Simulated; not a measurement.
## In: stiffness from a series of strains

```yaml
crystal:
  lattice:
    - [-1.62615, 1.62615, 2.47395]
    - [1.62615, -1.62615, 2.47395]
    - [1.62615, 1.62615, -2.47395]
  atoms:
    - { symbol: In, position: [0.00000, 0.00000, 0.00000] }
```

The geometry is COD entry 9017523, unchecked; take it as a test cell.

Spin–orbit coupling is left out, though it moves levels of the heavy atoms by tenths of an eV or more.

Level of theory: DFT, LDA, all-electron LAPW, scalar-relativistic.

Sampling and basis: a Γ-centred 14×14×14 k mesh, Fermi–Dirac smearing of 0.05 eV, basis error target 0.5 meV/atom, no spin polarisation.

The strain is applied along the Cartesian axes of the cell as listed (the other components stay zero). Fractional coordinates are held (clamped ions).

σ is the change of stress from the unstrained cell, whose pressure is -2.67 GPa (positive in compression); in σ tension is positive, so slopes are stress–strain coefficients at that pressure. In a metal the k mesh adds noise.

Only quantities that a quadratic follows smoothly over the whole series are listed; rougher ones are left out.

```
    εzz  σzz (GPa)  σxx (GPa)
-0.0200      -1.00      -0.69
-0.0100      -0.48      -0.34
 0.0000       0.00       0.00
 0.0200       0.89       0.55
```

Task: Fit the series and read off the stiffness at zero strain.

Result: Least-squares fits y = p0 + p1 x + p2 x² to the rows give σzz (GPa): p1 = 47.2, p2 = -140; σxx (GPa): p1 = 31.1, p2 = -160. So C33 = 47 GPa and C13 = 31 GPa, for these axes.

Task: One run, at εzz = 0.0100, is withheld. Predict its row.

Result: The fits give 0.46, 0.29; the run gave 0.49, 0.29.

Timing: 5 timed runs behind this took 14 to 20 s of wall time each (median 14 s), on one thread of Arm Neoverse V2 or Intel Xeon Platinum 8488C (Sapphire Rapids). Launch command: `dft run input.yaml --threads 1 --pin off --max-ram 3072MiB --backend cpu --events-out ev --progress --plain --runs-dir out`. The hosts were shared, so the times are rough. The program was a development build.
